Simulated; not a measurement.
# NbB2 (P6/mmm): notebook

The runs below take NbB2 through band structure, single point, equation of state, with LDA, r2SCAN.

All numbers are computed with an electronic-structure code; they aren't measurements. Logs are shortened: lines on timing, memory, paths and dates and some standing lists are left out, and cuts for length are marked.

**1. Starting point**

Symmetry: P6/mmm, No. 191, hexagonal system. The conventional cell has a = 3.086 Å, b = 3.086 Å, c = 3.306 Å, α = 90.00°, β = 90.00°, γ = 120.00°. Nb (site symmetry 6/mmm) has 12 B at 2.43 Å as nearest neighbours. B (site symmetry -6m2) has 3 B at 1.78 Å as nearest neighbours.

**2. Band structure, LDA**

input.yaml reads:

```yaml
crystal:
  lattice:
    - [3.086, 0.0, 0.0]
    - [-1.543, 2.6725543961, 0.0]
    - [0.0, 0.0, 3.306]
  atoms:
    - { symbol: Nb, position: [0.0, 0.0, 0.0] }
    - { symbol: B, position: [0.6666666667, 0.3333333333, 0.5] }
    - { symbol: B, position: [0.3333333333, 0.6666666667, 0.5] }
hamiltonian:
  xc: lda
  pseudopotentials: { kind: paw }
kpoints:
  mp_grid: { grid: [10, 10, 8] }
  band_path:
    path:
      - [[0.0, 0.0, 0.0], [0.5, 0.0, 0.0], [0.3333333333, 0.3333333333, 0.0], [0.0, 0.0, 0.0], [0.0, 0.0, 0.5], [0.5, 0.0, 0.5], [0.3333333333, 0.3333333333, 0.5], [0.0, 0.0, 0.5]]
      - [[0.5, 0.0, 0.5], [0.5, 0.0, 0.0]]
      - [[0.3333333333, 0.3333333333, 0.0], [0.3333333333, 0.3333333333, 0.5]]
    npoints: 14
scf:
  occupations: { method: fermi_dirac, width: 0.05 }
  n_extra_bands: 7
output:
  forces: true
  stress: true
  eigenvalues: true
  fatbands: true
```

Potentials or basis: built-in PAW.

The run is started by

```bash
$ dft run input.yaml --threads 2 --pin off --max-ram 5632MiB --backend cpu --events-out ev --progress --plain --runs-dir out
```

Log:

```text
Warning: RAYON_NUM_THREADS=2 ignored (pool sized by the plan → 2); use --threads N
scf.n_extra_bands = 7 over 10 filled bands (N_el = 19.0): the run solves 17 bands
Engine: dft, aarch64-unknown-linux-gnu
Pseudopotentials: kind: paw
Pseudopotential: Nb, paw, valence charge 13, recommended cutoff 420 eV (normal), Nb.paw
Pseudopotential: B, paw, valence charge 3, recommended cutoff 420 eV (normal), B.paw
Functional definition: SPW92
  exchange = slater_x
  correlation = pw_c
Crystal: 3 atoms, lattice volume = 27.266 Å³
Basis set: ecut = 420 eV, 551 PW (Γ)
Bands: 17, of which v1, the nominal top of the filled ones, is band 10 counted from 1 (9 counted from 0)
Symmetry: 24 space group operations
Space group: P6/mmm (ITA 191), of the structure as read, at distance tolerance 3.0e-5 Å
k-points: 70 of 800
Non-local potential: Nb, projectors of the file, l = 0: 3, l = 1: 2, l = 2: 2, l = 3: 1
Non-local potential: B, projectors of the file, l = 0: 2, l = 1: 2, l = 2: 1
PAW form: soft (Blöchl's): semilocal exchange-correlation on the pseudo side does not see the compensation charge
PAW frozen core: Nb, regenerated for the run's functional, and the local potential with it (the file was generated under x = pbe(κ = 0.804, μ = 0.2195149727645171), c = pbe(β = 0.06672455060314922))
PAW frozen core: B, regenerated for the run's functional, and the local potential with it (the file was generated under x = pbe(κ = 0.804, μ = 0.2195149727645171), c = pbe(β = 0.06672455060314922))
PAW one-centre angular grid: Nb, 590 points (default); XC on 64 Gauss nodes
PAW one-centre angular grid: B, 110 points (default); XC on 64 Gauss nodes
Initial density: superposition of atomic densities (neutral atoms: chi_scale 0, normalization atom), corrected by the library's trained network
Initial wavefunctions: pseudopotential atomic-orbital guess
Functional: x = slater, c = lda
SCF iter   1: F=—  HF=-4744.494252 eV  |F-HF|=—  |Δ(HF+E_count)|=         —  Δρ=5.62e-3  dr2=3.48e-3  ethr=1.77e-3  ⟨swp⟩=5.5  Hψ=6042  notcnv=0  defer=38
preconditioner: auto → none  [metal: Δε(μ)=0.052 eV  Ē_g=11.715 eV  σ=0.050 eV  W_gap=0.25  n_scr=8 (ndim 8)  ℏωp=23.6 eV  f_vac=0.000  D(μ)=1.29/eV (n_scr^D=8)  sad-step TF]
SCF iter   2: F=—  HF=-4744.493579 eV  |F-HF|=—  |Δ(HF+E_count)|=   6.73e-4  Δρ=3.33e-3  dr2=1.65e-3  ethr=1.83e-5  ⟨swp⟩=1.3  Hψ=1814  notcnv=0  defer=54
SCF iter   3: F=—  HF=-4744.493222 eV  |F-HF|=—  |Δ(HF+E_count)|=   3.57e-4  Δρ=4.77e-4  dr2=3.54e-5  ethr=8.70e-6  ⟨swp⟩=2.7  Hψ=1753  notcnv=0  defer=54
SCF iter   4: F=—  HF=-4744.493210 eV  |F-HF|=—  |Δ(HF+E_count)|=   1.21e-5  Δρ=1.64e-4  dr2=7.10e-6  ethr=1.86e-7  ⟨swp⟩=2.0  Hψ=1744  notcnv=0  defer=54
iter 5 did not close the SCF: its close was put off for the readings that it lacked (scf_convergence_deferred on its scf_iter line)
SCF iter   5: F=-4744.493208 eV  HF=-4744.493208 eV  |F-HF|=6.86e-8  |Δ(HF+E_count)|=   2.66e-6  Δρ=2.38e-5  dr2=8.83e-8  ethr=3.73e-8  ⟨swp⟩=2.1  Hψ=1653  notcnv=0  defer=54
SCF iter   6: F=-4744.493208 eV  HF=-4744.493208 eV  |F-HF|=1.54e-9  |Δ(HF+E_count)|=   3.22e-8  Δρ=4.22e-6  dr2=2.72e-9  ethr=4.65e-10  ⟨swp⟩=5.3  Hψ=4941  notcnv=0
SCF 1 converged in 6 iterations: F = -4744.493208 eV  dr2 = 2.72e-9
NSCF: frozen V_eff on 129 k-points
SCF converged after 6 iterations
Free energy (F): -4744.493208 eV
Harris-Foulkes:  -4744.493208 eV  (|F-HF|=1.54e-9)
Internal energy: -4744.483275 eV  (E = F + TS)
E sigma→0 (E₀):  -4744.488241 eV
Entropy (-TS):   -0.009933 eV (-3.311 meV/atom)
Fermi energy:    18.453074 eV
--- Per-component energies (eV) ---
  E_band       = -17.825620
  E_kinetic    = 499.809062
  E_local      = -705.720697  (includes V_loc(G=0)·N_el)
  E_nonlocal   = 146.357898
  E_hartree    = 225.919940
  E_xc         = -241.802900
  E_vxc        = -293.231615  (∫ρ·V_xc dr)
  E_paw        = -3110.157928  (= ΣΔE_a)
  E_vpaw       = -116.879567  (= ΣTr[D̂ρ^β])
  E_aug_tail   = 0.000003  (compensation charges beyond the density's cutoff)
  E_ewald      = -1559.406015
  E_core_change = 0.517363  (= ΣΔE_core)
  E_smearing   = -0.009933  (= −TS)
  E_closure    = -0.000000  (closes the sum)
  Σ components = -4744.493208   (vs F -4744.493208, Δ=0.00e0)
--- Forces (eV/Å), atoms counted from 1 ---
  atom   1  Nb    -0.00000000    -0.00000000     0.00000000
  atom   2  B     -0.00000000     0.00000000     0.00000000
  atom   3  B      0.00000000    -0.00000000    -0.00000000
  max |Σ_I F_I| component: 1.85e-17 eV/Å
--- Stress (GPa, compression-positive) ---
       -4.682651      -0.000000      -0.000000
       -0.000000      -4.682651      -0.000000
       -0.000000      -0.000000      -5.725299
  P = ⅓ Tr σ = -5.0302 GPa (-50.302 kbar)
--- Band table (eV; the first three rows and the last of 70) ---
  k-point 0: bands = ["-37.1073", "-13.3667", "-12.8869", "-12.8869", "4.2671", "14.1433", "14.1433", "14.1505", "15.3354", "19.7576", "19.7576", "21.6173", "21.6173", "22.8290", "22.8290", "23.0480", "26.1014"]
  k-point 1: bands = ["-37.1037", "-13.4237", "-12.8825", "-12.8825", "4.5219", "13.2805", "14.3194", "14.3194", "16.0942", "18.9260", "18.9260", "21.0833", "21.0833", "23.0051", "24.0444", "24.0444", "26.1048"]
  k-point 2: bands = ["-37.0952", "-13.5588", "-12.8716", "-12.8716", "5.2162", "11.8902", "14.8409", "14.8409", "17.2860", "17.7671", "17.7671", "19.8211", "19.8211", "22.9045", "26.1130", "26.2860", "26.2860"]
  k-point 69: bands = ["-36.9786", "-13.5373", "-13.4452", "-13.3011", "7.9283", "8.8710", "12.3238", "14.0546", "14.1937", "20.6925", "22.8644", "22.9251", "23.4934", "24.3216", "24.5686", "27.2008", "27.3286"]
```

Wall time 1.9 s (2 threads of Arm Neoverse V2, shared host); peak memory 0.29 GiB.

Results:

* Free energy: -4744.4932 eV
* Pressure: -5.0 GPa
* Band gap on the k mesh: none (metal or under the smearing width)

Levels at the corners of the path, in eV from the Fermi level:
| point | band 6 | band 7 | band 8 | band 9 | band 10 | band 11 | band 12 | band 13 |
| --- | --- | --- | --- | --- | --- | --- | --- | --- |
| Γ | -4.31 | -4.31 | -4.30 | -3.12 | 1.30 | 1.30 | 3.16 | 3.16 |
| M | -9.64 | -5.23 | -4.46 | -4.22 | 0.37 | 1.77 | 2.66 | 3.26 |
| K | -9.00 | -8.50 | -3.79 | -3.79 | 0.07 | 0.07 | 1.13 | 7.40 |
| Γ | -4.31 | -4.31 | -4.30 | -3.12 | 1.30 | 1.30 | 3.16 | 3.16 |
| A | -8.58 | -1.95 | -1.95 | -1.73 | -1.73 | -1.15 | -1.15 | 0.64 |
| L | -8.08 | -6.26 | -5.82 | -3.32 | 2.18 | 3.03 | 3.74 | 5.12 |
| H | -10.09 | -6.14 | -4.27 | -4.27 | 2.27 | 4.76 | 4.76 | 5.17 |
| A | -8.58 | -1.95 | -1.95 | -1.73 | -1.73 | -1.15 | -1.15 | 0.64 |
| L | -8.08 | -6.26 | -5.82 | -3.32 | 2.18 | 3.03 | 3.74 | 5.12 |
| M | -9.64 | -5.23 | -4.46 | -4.22 | 0.37 | 1.77 | 2.66 | 3.26 |
| K | -9.00 | -8.50 | -3.79 | -3.79 | 0.07 | 0.07 | 1.13 | 7.40 |
| H | -10.09 | -6.14 | -4.27 | -4.27 | 2.27 | 4.76 | 4.76 | 5.17 |

Caveat: the PAW data sets come from PBE, with cores solved anew for the run's functional, which leaves a small shift of forces and pressure.

**3. Single point, LDA, 8.54 Å³/atom (volume scaled by 0.94)**

input.yaml reads:

```yaml
crystal:
  lattice:
    - [3.0230027315, 0.0, 0.0]
    - [-1.5115013657, 2.6179971612, 0.0]
    - [0.0, 0.0, 3.2385116754]
  atoms:
    - { symbol: Nb, position: [0.0, 0.0, 0.0] }
    - { symbol: B, position: [0.6666666667, 0.3333333333, 0.5] }
    - { symbol: B, position: [0.3333333333, 0.6666666667, 0.5] }
hamiltonian:
  xc: lda
  pseudopotentials: { kind: paw }
kpoints:
  mp_grid: { grid: [10, 10, 8] }
scf:
  occupations: { method: fermi_dirac, width: 0.05 }
output:
  forces: true
  stress: true
  eigenvalues: true
```

Potentials or basis: built-in PAW.

The run is started by

```bash
$ dft run input.yaml --threads 2 --pin off --max-ram 5632MiB --backend cpu --events-out ev --progress --plain --runs-dir out
```

Log:

```text
Warning: RAYON_NUM_THREADS=2 ignored (pool sized by the plan → 2); use --threads N
[... 7 set-up lines as earlier in the session ...]
Crystal: 3 atoms, lattice volume = 25.630 Å³
Basis set: ecut = 420 eV, 503 PW (Γ)
Bands: 14, of which v1, the nominal top of the filled ones, is band 10 counted from 1 (9 counted from 0)
[... 1 set-up line as earlier in the session ...]
Space group: P6/mmm (ITA 191), of the structure as read, at distance tolerance 2.9e-5 Å
k-points: 70 of 800
[... 10 set-up lines as earlier in the session ...]
SCF iter   1: F=—  HF=-4744.445707 eV  |F-HF|=—  |Δ(HF+E_count)|=         —  Δρ=5.79e-3  dr2=2.93e-3  ethr=1.77e-3  ⟨swp⟩=5.8  Hψ=5379  notcnv=0
preconditioner: auto → none  [metal: Δε(μ)=0.071 eV  Ē_g=9.885 eV  σ=0.050 eV  W_gap=0.32  n_scr=8 (ndim 8)  ℏωp=24.3 eV  f_vac=0.000  D(μ)=1.23/eV (n_scr^D=8)  sad-step TF]
SCF iter   2: F=—  HF=-4744.444952 eV  |F-HF|=—  |Δ(HF+E_count)|=   7.55e-4  Δρ=3.37e-3  dr2=1.24e-3  ethr=1.54e-5  ⟨swp⟩=1.2  Hψ=1591  notcnv=0
SCF iter   3: F=—  HF=-4744.444667 eV  |F-HF|=—  |Δ(HF+E_count)|=   2.86e-4  Δρ=4.47e-4  dr2=2.34e-5  ethr=6.54e-6  ⟨swp⟩=2.1  Hψ=1610  notcnv=0
SCF iter   4: F=—  HF=-4744.444659 eV  |F-HF|=—  |Δ(HF+E_count)|=   8.18e-6  Δρ=9.42e-5  dr2=2.53e-6  ethr=1.23e-7  ⟨swp⟩=2.0  Hψ=1635  notcnv=0
SCF iter   5: F=—  HF=-4744.444658 eV  |F-HF|=—  |Δ(HF+E_count)|=   8.02e-7  Δρ=2.52e-5  dr2=1.53e-7  ethr=1.33e-8  ⟨swp⟩=3.0  Hψ=1660  notcnv=0
SCF iter   6: F=-4744.444658 eV  HF=-4744.444658 eV  |F-HF|=4.60e-9  |Δ(HF+E_count)|=   4.68e-8  Δρ=6.31e-6  dr2=5.69e-9  ethr=5.26e-10  ⟨swp⟩=4.6  Hψ=3180  notcnv=0
SCF 1 converged in 6 iterations: F = -4744.444658 eV  dr2 = 5.69e-9
SCF converged after 6 iterations
Free energy (F): -4744.444658 eV
Harris-Foulkes:  -4744.444658 eV  (|F-HF|=4.60e-9)
Internal energy: -4744.435184 eV  (E = F + TS)
E sigma→0 (E₀):  -4744.439921 eV
Entropy (-TS):   -0.009473 eV (-3.158 meV/atom)
Fermi energy:    19.710675 eV
--- Per-component energies (eV) ---
  E_band       = 3.943878
  E_kinetic    = 506.584309
  E_local      = -667.884865  (includes V_loc(G=0)·N_el)
  E_nonlocal   = 146.978510
  E_hartree    = 215.884780
  E_xc         = -244.012310
  E_vxc        = -296.087452  (∫ρ·V_xc dr)
  E_paw        = -3110.600025  (= ΣΔE_a)
  E_vpaw       = -117.414488  (= ΣTr[D̂ρ^β])
  E_aug_tail   = 0.000003  (compensation charges beyond the density's cutoff)
  E_ewald      = -1591.902949
  E_core_change = 0.517363  (= ΣΔE_core)
  E_smearing   = -0.009473  (= −TS)
  E_closure    = 0.000000  (closes the sum)
  Σ components = -4744.444658   (vs F -4744.444658, Δ=0.00e0)
--- Forces (eV/Å), atoms counted from 1 ---
  atom   1  Nb     0.00000000     0.00000000     0.00000000
  atom   2  B      0.00000000     0.00000000     0.00000000
  atom   3  B      0.00000000    -0.00000000    -0.00000000
  max |Σ_I F_I| component: 9.25e-17 eV/Å
--- Stress (GPa, compression-positive) ---
       16.593516      -0.000000      -0.000000
       -0.000000      16.593516      -0.000000
       -0.000000      -0.000000      13.576860
  P = ⅓ Tr σ = 15.5880 GPa (155.880 kbar)
--- Band table (eV; the first three rows and the last of 70) ---
  k-point 0: bands = ["-35.7800", "-12.0704", "-11.5085", "-11.5085", "5.1356", "15.1067", "15.1384", "15.1384", "16.5295", "21.1711", "21.1711", "23.1230", "23.1230", "24.2548"]
  k-point 1: bands = ["-35.7753", "-12.1433", "-11.5028", "-11.5028", "5.4173", "14.3032", "15.3241", "15.3241", "17.2403", "20.2459", "20.2459", "22.5372", "22.5372", "24.5189"]
  k-point 2: bands = ["-35.7638", "-12.3150", "-11.4889", "-11.4889", "6.1821", "12.9257", "15.8743", "15.8743", "18.4710", "18.9879", "18.9879", "21.1689", "21.1689", "24.3234"]
  k-point 69: bands = ["-35.6109", "-12.2849", "-12.1956", "-12.0180", "8.7860", "9.7435", "13.4134", "15.1196", "15.3331", "22.1891", "24.5959", "24.6065", "25.2968", "26.0688"]
```

Wall time 0.85 s (2 threads of Arm Neoverse V2, shared host); peak memory 0.29 GiB.

Results:

```yaml
Free_energy: -4744.4447 eV
Pressure: 15.6 GPa
Band_gap_on_the_k_mesh: none (metal or under the smearing width)
```

Caveat: the PAW data sets come from PBE, with cores solved anew for the run's functional, which leaves a small shift of forces and pressure.

**4. Single point, LDA, 8.73 Å³/atom (volume scaled by 0.96)**

Changes to input.yaml since step 3:

```diff
@@ -2,5 +2,5 @@
   lattice:
-    - [3.0230027315, 0.0, 0.0]
-    - [-1.5115013657, 2.6179971612, 0.0]
-    - [0.0, 0.0, 3.2385116754]
+    - [3.0442921846, 0.0, 0.0]
+    - [-1.5221460923, 2.6364343684, 0.0]
+    - [0.0, 0.0, 3.2613188471]
   atoms:
```

The run is started by

```bash
$ dft run input.yaml --threads 2 --pin off --max-ram 5632MiB --backend cpu --events-out ev --progress --plain --runs-dir out
```

Run time: 0.83 s. Hardware: 2 threads of Arm Neoverse V2, shared host; peak memory 0.29 GiB.

The run converged. Its results:

* Free energy: -4744.4845 eV
* Pressure: 8.0 GPa
* Band gap on the k mesh: none (metal or under the smearing width)

Caveat: the PAW data sets come from PBE, with cores solved anew for the run's functional, which leaves a small shift of forces and pressure.

(Continued in part 2 of 2.)
